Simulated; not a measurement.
Input of a run:

Contents of input.yaml:

```yaml
crystal:
  lattice:
    - [4.61507137, 0.0, 0.0]
    - [0.0, 2.9551944, 0.0]
    - [0.0, 0.0, 4.947513]
  atoms:
    - { symbol: Au, position: [0.75, 0.5, 0.67588952] }
    - { symbol: Au, position: [0.25, 0.5, 0.32411048] }
    - { symbol: Ti, position: [0.75, 0.0, 0.17980949] }
    - { symbol: Ti, position: [0.25, 0.0, 0.82019051] }
hamiltonian:
  xc: r2scan
  pseudopotentials: { kind: paw }
  dispersion: d3bj
kpoints:
  mp_grid: { grid: [6, 9, 6] }
scf:
  occupations: { method: fermi_dirac, width: 0.05 }
output:
  forces: true
  stress: true
  eigenvalues: true
  write_density: true
  write_potential: true
  elf: true
  volumetric_format: npy
relax:
  f_tol: 0.01
  max_steps: 40
  cell: { stress_tol: 0.05 }
```

Potentials or basis: built-in PAW.

Run with:

```sh
$ dft run input.yaml --threads 2 --pin off --max-ram 5632MiB --backend cpu --events-out ev --progress --plain --runs-dir out
```

**Question.** Predict the relaxed volume.

**Answer.** 16.32 Å³/atom.

**Question.** Estimate the relaxed cell.

**Answer.** a = 4.640 Å, b = 2.866 Å, c = 4.908 Å, α = 90.00°, β = 90.00°, γ = 90.00°.

**Question.** Predict the space group after relaxing (to 0.05 Å).

**Answer.** Pmma (No. 51).

Final structure:
```
CELL_PARAMETERS angstrom
4.64033 0.00000 0.00000
0.00000 2.86577 0.00000
0.00000 0.00000 4.90790
ATOMIC_POSITIONS crystal
Au 0.75000 0.50000 0.68280
Au 0.25000 0.50000 0.31720
Ti 0.75000 0.00000 0.18977
Ti 0.25000 0.00000 0.81023
```

Caveat: pairwise dispersion overbinds metals, which lowers pressure and volume; the PAW data sets come from PBE, with cores solved anew for the run's functional, which leaves a small shift of forces and pressure; the dispersion damping was fitted for another functional or another form of the correction. Spin-orbit coupling is left out, which matters for the levels of Au.

The r2SCAN+D3(BJ) cell relaxation behind this (4 atoms in its input) took 1.8 min on 2 threads of Arm Neoverse V2, with a peak memory of 0.65 GiB. The host was shared, and the program was a development build.
